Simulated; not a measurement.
The system is GdZn.

```xyz
2
Lattice="3.6180 0.0000 0.0000 0.0000 3.6180 0.0000 0.0000 0.0000 3.6180" Properties=species:S:1:pos:R:3 pbc="T T T"
Gd    0.0000    0.0000    0.0000
Zn    1.8090    1.8090    1.8090
```

Base run:

```yaml
Program: an electronic-structure code
Functional: PBEsol
Potentials_or_basis: all-electron LAPW, non-relativistic
Cutoff: 196 eV
Density_cutoff: 783 eV
Basis_error_allowed: 0.001 eV/atom
k_mesh: 7 × 7 × 7
Occupations: fermi-dirac, width 0.05 eV
Spin: collinear spin, ferromagnetic start
Starting_moments: "[7.0, 0.0] μB"
```

Its results: pressure 2.2 GPa; net moment 6.55 μB per cell; site moments Gd +6.49; Zn +0.00 μB.

Q: After a change of settings the same cell gave: pressure -3.7 GPa; net moment 7.43 μB per cell; site moments Gd +7.22; Zn +0.04 μB. Which change was it?
A. potentials or basis from all-electron LAPW, non-relativistic to all-electron LAPW, inner shells corrected to Dirac's equation
B. functional from PBEsol to LDA; potentials or basis from all-electron LAPW, non-relativistic to all-electron LAPW, scalar-relativistic
C. functional from PBEsol to r2SCAN; potentials or basis from all-electron LAPW, non-relativistic to all-electron LAPW, scalar-relativistic
D. potentials or basis from all-electron LAPW, non-relativistic to all-electron LAPW, scalar-relativistic; k mesh from 7 × 7 × 7 to 5 × 5 × 5

A: A.

Caveats: an open f shell can end in a state above the lowest; relativity is left out, which matters for the heavier elements (some runs).

Not every run made on this cell is shown here.

Wall times with 2 atoms in the input: PBEsol single point, 17 s; LDA band structure, 25 s; r2SCAN band structure, 42 s; PBEsol band structure (4 runs), 37 to 54 s each. They ran on 2 threads of various Arm Neoverse and Intel Xeon processors. The times give a sense of scale, and aren't a controlled comparison. The hosts were shared, so the times are rough. The program was a development build.
